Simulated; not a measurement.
What is wrong with this input? (TiSi)

Intended: TiSi, PBE, plane waves and PAW. The input:

```yaml
crystal:
  lattice:
    - [3.798949, 0.0, 0.0]
    - [0.0, 1.806697, 2.139481]
    - [0.0, -1.806697, 2.139481]
  atoms:
    - { symbol: Ti, position: [0.0, 0.044836, 0.044836] }
    - { symbol: Si, position: [0.5, 0.556664, 0.556664] }
basis:
  ecutwfc: 420
kpoints:
  mp_grid: { grid: [12, 16, 16] }
hamiltonian:
  xc: pbe
scf:
  occupations: { method: fixed }
output:
  forces: true
  stress: true
  eigenvalues: true
```

Command:

```bash
dft run input.yaml --threads 1 --pin off --max-ram 2560MiB --backend cpu --events-out ev --progress --plain --runs-dir out
```

From the log (HF is the Harris–Foulkes energy, dr2 the density residual in eV):

```text
Pseudopotential: Ti, paw, valence charge 12, recommended cutoff 420 eV (normal)
Pseudopotential: Si, paw, valence charge 4, recommended cutoff 420 eV (normal)
Crystal: 2 atoms, lattice volume = 29.369 Å³
Basis set: ecut = 420 eV, 573 PW (Γ), exchange–correlation on 54×40×40 points (8 copies of the dense FFT grid, shifted against one another)
Bands: 12, of which v1, the nominal top of the filled ones, is band 8 counted from 1 (7 counted from 0)
Symmetry: 4 space group operations
Space group: Amm2 (ITA 38), of the structure as read, at distance tolerance 3.1e-5 Å
k-points: 511 of 3072 (time reversal used)
Initial density: superposition of atomic densities, corrected by the library's trained network
SCF iter   1: HF=-3136.476434 eV  Δρ=5.81e-3  dr2=5.45e-3
SCF iter   2: HF=-3136.474483 eV  Δρ=2.38e-3  dr2=1.22e-3
SCF iter   3: HF=-3136.474679 eV  Δρ=2.06e-3  dr2=2.01e-3
SCF iter   4: HF=-3136.474309 eV  Δρ=4.33e-4  dr2=3.18e-5
SCF iter   5: HF=-3136.474270 eV  Δρ=1.18e-4  dr2=1.10e-6
SCF iter   6: F=-3136.474271 eV  HF=-3136.474271 eV  Δρ=1.40e-5  dr2=3.16e-8
SCF 1 converged in 6 iterations: F = -3136.474271 eV  dr2 = 3.16e-8
SCF converged after 6 iterations
Free energy (F): -3136.474271 eV
E sigma→0 (E₀):  -3136.474271 eV
Fermi energy:    14.094259 eV
--- Forces (eV/Å), atoms counted from 1 ---
  atom   1  Ti    -0.00000000     0.00000000     0.01675249
  atom   2  Si     0.00000000    -0.00000000    -0.01676098
--- Stress (GPa, compression-positive) ---
       -0.007493      -0.000000      -0.000000
       -0.000000       2.213489       0.000000
       -0.000000       0.000000      -0.190310
  P = ⅓ Tr σ = 0.6719 GPa (6.719 kbar)
```

Task: The run converged, but its numbers aren't those of the intended crystal and state. Why?

Result: The fault is fixed occupations on a metal. Bands cross the Fermi level, so no fixed count of filled bands holds at every k-point. The cure is a smearing.

Mended input, as a difference:

```diff
 scf:
-  occupations: { method: fixed }
+  occupations: { method: gaussian, width: 0.1 }
```

Result of the mended run: a pressure of -0.10 GPa, a largest force of 0.039 eV/Å, no gap. The faulty run's energy lay 30.7 meV per atom higher. The faulty run also carried warnings: band overlap at count; metallic iterate.

The mended run took 22 s on 1 thread of Arm Neoverse V1, on a shared host, peak memory 0.48 GiB.